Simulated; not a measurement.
LaHg across functionals

```
La Hg
1.0
     3.89794    0.00000    0.00000
     0.00000    3.89794    0.00000
     0.00000    0.00000    3.89794
La Hg
1 1
Direct
  0.50000 0.50000 0.50000
  0.00000 0.00000 0.00000
```

Atoms are numbered in the order listed.

Structure from Materials Project entry mp-734 (possibly hypothetical), not relaxed further.

Spin–orbit coupling is left out, though it moves levels of the heavy atoms by tenths of an eV or more.

One fixed cell is solved with several functionals by full-potential LAPW, scalar-relativistically. A positive pressure means that the functional wants a larger cell.

Numerical set-up: a Γ-centred 9×9×9 k mesh, Fermi–Dirac smearing of 0.05 eV, basis error target 1 meV/atom, no spin polarisation.

```json
{"setting": "PBE", "P (GPa)": "?", "lowest level at Γ above −25 eV, from the valence-band top or, without a gap, the Fermi level (eV)": "-16.63"}
{"setting": "LDA", "P (GPa)": "?", "lowest level at Γ above −25 eV, from the valence-band top or, without a gap, the Fermi level (eV)": "-16.56"}
{"setting": "PBEsol", "P (GPa)": "-2.30", "lowest level at Γ above −25 eV, from the valence-band top or, without a gap, the Fermi level (eV)": "-16.56"}
{"setting": "r²SCAN", "P (GPa)": "0.17", "lowest level at Γ above −25 eV, from the valence-band top or, without a gap, the Fermi level (eV)": "-17.52"}
```

Q: Fill in "P (GPa)" for the row "PBE".

A: 0.84.

Q: What belongs in the row "LDA", column "P (GPa)"?

A: -4.14.

Timing: 4 timed runs behind this (inputs of 2 atoms) took 18 to 24 s of wall time each, on one thread of Arm Neoverse V2 (where recorded). Launch command of the longest: `dft run input.yaml --threads 1 --pin off --max-ram 2048MiB --backend cpu --events-out ev --progress --plain --runs-dir out`. Some hosts were shared, so the times are rough. The program was a development build.
